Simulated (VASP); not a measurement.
Input of a VASP 6.6.1 run:

Contents of run.py:

```python
from ase.calculators.vasp import Vasp
from ase.eos import EquationOfState
from ase.io import Trajectory
from ase.spacegroup import crystal
from ase.units import GPa

atoms = crystal(
    ['Cs', 'I'],
    basis=[[0.0, 0.0, 0.0], [0.5, 0.0, 0.0]],
    spacegroup=225,
    setting=1,
    cellpar=[7.8101625, 7.8101625, 7.8101625, 90.0, 90.0, 90.0],
    primitive_cell=True,
)
calc = Vasp(
    directory='calc',
    xc='scan',
    pp='PBE',
    setups='minimal',
    pp_version='54',
    prec='Accurate',
    encut=500,
    ediff=1e-06,
    ismear=-5,
    sigma=0.05,
    lreal=False,
    lasph=True,
    nelm=80,
    algo='Normal',
    isif=2,
    lwave=False,
    lcharg=False,
    lmixtau=True,
    ivdw=13,
    kpts=[6, 6, 6],
    gamma=True,
)
atoms.calc = calc
cell = atoms.cell.copy()
volumes, energies = [], []
traj = Trajectory('eos.traj', 'w')
for x in [0.94, 0.96, 0.98, 1.0, 1.02, 1.04, 1.06]:
    atoms.set_cell(cell * x ** (1 / 3), scale_atoms=True)
    volumes.append(atoms.get_volume())
    energies.append(atoms.get_potential_energy())
    traj.write(atoms)
    print(f'{x:5.2f} {volumes[-1]:12.5f} {energies[-1]:14.6f}')

v0, e0, B = EquationOfState(volumes, energies, eos='birchmurnaghan').fit()
print(f'V0 = {v0:.4f} A^3, E0 = {e0:.6f} eV, B = {B / GPa:.2f} GPa')
```

Potentials or basis: VASP PAW PBE potentials, release 54 (Cs_sv, I).

Run with:

```bash
$ python run.py
```

(1) Estimate the bulk modulus.

(2) Estimate the equilibrium volume.

Results:

(1) 10.6 GPa.

(2) 57.70 Å³/atom.

Caveat: the PAW data sets were made with another functional, which shifts forces and pressure a little.

Cost: the SCAN+D4 equation of state behind this (2 atoms in its input) took 15 min of wall time on one MPI rank of Intel Xeon Platinum 8488C (Sapphire Rapids). The host was shared with other jobs.
